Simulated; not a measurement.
CuSiO3:

```
CELL_PARAMETERS angstrom
8.95814 0.00000 0.00000
0.00000 2.86025 0.00000
0.00000 0.00000 4.91824
ATOMIC_POSITIONS crystal
Cu 0.00000 0.00000 0.50000
Cu 0.50000 0.00000 0.50000
Si 0.25000 0.50000 0.12214
Si 0.75000 0.50000 0.87786
O 0.75000 0.00000 0.05477
O 0.25000 0.00000 0.94523
O 0.09725 0.50000 0.30434
O 0.90275 0.50000 0.69566
O 0.40275 0.50000 0.30434
O 0.59725 0.50000 0.69566
```

The cell is a database's computed one.

* Program: an electronic-structure code
* Task: relaxation of cell and atoms
* Functional: PBEsol
* Potentials or basis: built-in PAW earlier set
* Cutoff: 930 eV (not typed: the program's choice for these potentials)
* k mesh: 3 × 9 × 6
* Occupations: fermi-dirac, width 0.05 eV
* Spin: no spin polarisation

At the start: volume 12.60 Å³/atom.

Q: Where does the relaxation end?

A: It ends after 9 steps and the volume is 12.08 Å³/atom (-4.1 %); space group Pmma (No. 51, to 0.05 Å).

Step by step:
```csv
step,energy change (eV),largest force (eV/Å),volume (Å³)
1,0.0000,0.5798,126.02
2,-0.0460,0.3495,123.03
3,-0.0650,0.0772,119.06
4,-0.0660,0.0203,119.75
5,-0.0665,0.0203,120.65
6,-0.0665,0.0097,120.77
7,-0.0666,0.0119,120.86
8,-0.0667,0.0004,120.83
9,-0.0665,0.0004,120.83
```

Final structure:
```
CELL_PARAMETERS angstrom
8.91334 0.00000 0.00000
0.00000 2.85778 0.00000
0.00000 0.00000 4.74356
ATOMIC_POSITIONS crystal
Cu 0.00000 0.00000 0.50000
Cu 0.50000 0.00000 0.50000
Si 0.25000 0.50000 0.11733
Si 0.75000 0.50000 0.88267
O 0.75000 0.00000 0.06340
O 0.25000 0.00000 0.93660
O 0.09712 0.50000 0.30839
O 0.90288 0.50000 0.69161
O 0.40288 0.50000 0.30839
O 0.59712 0.50000 0.69161
```

Caveat: the plane-wave basis is chosen anew once the cell has moved, so the energies of steps on either side of that aren't comparable; the run has no spin polarisation; the PAW data sets come from PBE, with cores solved anew for the run's functional, which leaves a small shift of forces and pressure.

Timing: the PBEsol cell relaxation behind this (10 atoms in its input) took 2.1 min of wall time on 4 threads of Arm Neoverse V2, with a peak memory of 1.3 GiB. The command was `dft run input.yaml --threads 4 --pin off --max-ram 11264MiB --backend cpu --events-out ev --progress --plain --runs-dir out`. The host was shared with other jobs. The program was a development build.
